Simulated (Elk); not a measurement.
An Elk run on SnSb with settings drawn from a wide range, so not all are converged; totals and levels move with the basis, and no second program has checked them. The calculation used DFT, Wu-Cohen GGA, all-electron APW+lo, Dirac cores, scalar-relativistic bands with second-variational spin-orbit coupling (Elk 11.2.3 with local patches). Elk's input is in atomic units.

Command: `OMP_NUM_THREADS=1 elk` The run took 0.01 s on 1 thread of Intel(R) Xeon(R) Platinum 8488C (Sapphire Rapids) (shared host), peak memory 0.03 GiB.

```
tasks
  0
  110
  115
  21

xctype
  26

rgkmax
  8

gmaxvr
  12

lmaxapw
  10

lmaxo
  5

lmaxi
  4

nrmtscf
  1.5

nempty
  8

epspot
  1e-05

epsengy
  1e-05

maxscl
  100

swidth
  0.004

stype
  3

lradstp
  4

mixtype
  3

hmaxvr
  4

tforce
  .false.

spinorb
  .true.

sppath
  './'

avec
  7.18721048760 0.00000000000 0.00000000000
  0.00000000000 7.18721048760 0.00000000000
  0.00000000000 0.00000000000 7.18721048760

atoms
  2
  'Sn.in'
  1
  0.500000000000 0.500000000000 0.500000000000   0.000 0.000 0.000
  'Sb.in'
  1
  0.000000000000 0.000000000000 0.000000000000   0.000 0.000 0.000

ngridk
  7 7 7

plot1d
  8 30
  0.0000000000 0.0000000000 0.0000000000
  0.0000000000 0.5000000000 0.0000000000
  0.5000000000 0.5000000000 0.0000000000
  0.0000000000 0.0000000000 0.0000000000
  0.5000000000 0.5000000000 0.5000000000
  0.0000000000 0.5000000000 0.0000000000
  0.5000000000 0.5000000000 0.5000000000
  0.5000000000 0.5000000000 0.0000000000
```

Muffin-tin radii in the species files: Sn 2.21, Sb 2.21 bohr.

Structure from Materials Project entry mp-1625 (possibly hypothetical), not relaxed further.

Problem. What does the run give?

Solution. It refused before any iteration.
```
Error(init0): requested spin-polarised run with spin-unpolarised
 exchange-correlation functional
```
